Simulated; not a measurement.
## Field gradients of Ca₃P₂O₈ from run to run

Cell of run 1: a structure deposited in the COD, atoms as given.

```cif
data_Ca3P2O8
_symmetry_space_group_name_H-M 'R-3m:H'
_symmetry_Int_Tables_number 166
_cell_length_a 5.2522
_cell_length_b 5.2522
_cell_length_c 18.6900
_cell_angle_alpha 90.000
_cell_angle_beta 90.000
_cell_angle_gamma 120.000
loop_
_atom_site_label
_atom_site_type_symbol
_atom_site_symmetry_multiplicity
_atom_site_Wyckoff_symbol
_atom_site_fract_x
_atom_site_fract_y
_atom_site_fract_z
Ca1 Ca 3 a 0.0000 0.0000 0.0000
Ca2 Ca 6 c 0.0000 0.0000 0.2036
P P 6 c 0.0000 0.0000 0.4051
O6 O 6 c 0.0000 0.0000 0.3237
O8 O 18 h 0.8404 0.6808 0.4328
```

One atom of each set is listed; the run and its k-mesh use a cell of 13 atoms with edges of 6.93, 6.93, 6.93 Å.

Relaxed positions (PBE, cell held):

Ca1 (0.0000, 0.0000, 0.0000)
Ca2 (0.0000, 0.0000, 0.2035)
P (0.0000, 0.0000, 0.4050)
O6 (0.0000, 0.0000, 0.3229)
O8 (0.8388, 0.6776, 0.4330)

All runs are DFT with the program (plane waves and PAW, scalar-relativistic unless spin–orbit coupling is named, Γ-centred meshes, Fermi–Dirac smearing where given) in this cell.

Run 1: PBE, gradients read without the response of the cores, atoms as given; 420 eV, 5×5×5 k-points, smearing 0.02 eV.
Run 2: PBE, gradients read without the response of the cores, atoms relaxed; 420 eV, 5×5×5 k-points, smearing 0.02 eV.
Run 3: r2SCAN, gradients read without the response of the cores, at the relaxed atoms; 500 eV, 5×5×5 k-points, smearing 0.02 eV.

```csv
run,Ca1 V_zz (η),Ca2 V_zz (η),O6 V_zz (η),O8 V_zz (η)
1,-4.59 (0.00),-3.73 (0.00),8.22 (0.00),7.76 (0.31)
2,?,?,?,?
3,-5.00 (0.00),-4.08 (0.00),8.75 (0.00),8.46 (0.29)
```

V_zz in 10²¹ V/m²; 4 of the 5 sets of like atoms are followed.

(1) Estimate the row of run 2.

## Answers

(1) Ca1: -4.76 (0.00); Ca2: -3.90 (0.00); O6: 8.63 (0.00); O8: 8.21 (0.29). It lies nearest to run 3, from whose tensors on these sites it differs by 0.26 at most (largest principal value of the difference, on O8). Taken one at a time, the positions of the atoms (as given or relaxed) move the tensors on these sites by up to 0.44 (largest principal value of the change, on O8), the functional (r2SCAN with its higher cutoff) by 0.26 (O8).

In runs 1, 3 the atoms aren't at the calculated equilibrium (largest force 0.82, 0.59 eV/Å). The cell isn't the equilibrium one in run 1 (calculated pressure 6 GPa), and the entry's cell may itself be off.

Timing: 3 timed runs behind this (inputs of 13 atoms) took 6.6 to 19 s of wall time each, on one thread of AMD EPYC 9R14 (Zen 4). Launch command: `dft run input.yaml --threads 1 --pin off --max-ram 3072MiB --backend cpu --events-out ev --progress --plain --runs-dir out`. The hosts were shared, and the program was a development build.
